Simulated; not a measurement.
Here is a calculation.

input.yaml

```yaml
crystal:
  lattice:
    - [3.639, 0.0, 0.0]
    - [-1.8195, 3.1514664444, 0.0]
    - [0.0, 0.0, 5.868]
  atoms:
    - { symbol: Sn, position: [0.0, 0.0, 0.0] }
    - { symbol: S, position: [0.6666666667, 0.3333333333, 0.75] }
    - { symbol: S, position: [0.3333333333, 0.6666666667, 0.25] }
hamiltonian:
  xc: pbe
  pseudopotentials: { kind: paw }
kpoints:
  mp_grid: { grid: [8, 8, 5] }
scf:
  occupations: { method: gaussian, width: 0.02 }
output:
  forces: true
  stress: true
  eigenvalues: true
```

Potentials or basis: built-in PAW.

The run is started by

```sh
$ dft run input.yaml --threads 2 --pin off --max-ram 5632MiB --backend cpu --events-out ev --progress --plain --runs-dir out
```

**Question.** Estimate the pressure.

**Answer.** 4.3 GPa.

**Question.** Predict the largest force.

**Answer.** 0.248 eV/Å.

**Question.** What does it give for the band gap on the k mesh?

**Answer.** 1.46 eV, indirect (least direct gap 1.95 eV).

Forces in eV/Å, atoms in the order of the input:
```
Sn   0.000  0.000  0.000
S    0.000  0.000 -0.248
S    0.000  0.000  0.248
```

Caveat: odd divisions of the mesh miss points on the zone boundary, where band edges often lie, so the gap on the mesh can be too wide; spin-orbit coupling is left out, which moves the levels of the heavy elements; this functional lacks dispersion, which binds the layers, so the pressure and a relaxed spacing across them are unreliable. A k mesh can miss the band edges.

Time and hardware: the PBE single point behind this (3 atoms in its input) needed 6.9 s of wall time on 2 threads of Intel Xeon at 2.5 GHz (Skylake/Cascade Lake), with a peak memory of 0.37 GiB. The host was shared with other jobs. The program was a development build.
